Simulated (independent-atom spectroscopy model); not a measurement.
## SnSb₂Te₄: neutron scattering length density

Material: SnSb₂Te₄, density 6.48 g/cm³ (from a cell in the Crystallography Open Database). Calculated from tabulated bound coherent scattering lengths (real part) and cross sections, with absorption scaled as 1/v; nuclear scattering only.

Input settings:

```yaml
task: "neutron"
elements: ["Sn", "Sb", "Te"]
counts: [1, 2, 4]
density: 6.48   # g/cm^3
wavelength: 2.5   # A
hydrogen: "none present"
```

Wavelength 2.5 Å.

```
Scattering length density                                : 1.79 × 10⁻⁶ Å⁻²
Critical q                                               : 0.00949 Å⁻¹
Absorption coefficient                                   : 0.182 cm⁻¹
Incoherent coefficient                                   : 0.00171 cm⁻¹
N × coherent cross section (no crystal structure)        : 0.132 cm⁻¹
1/e length, absorption and incoherent                    : 54.5 mm
X-ray scattering length density at Cu Kα (rₑNΣf₁, Henke) : 45.3 × 10⁻⁶ Å⁻²
```
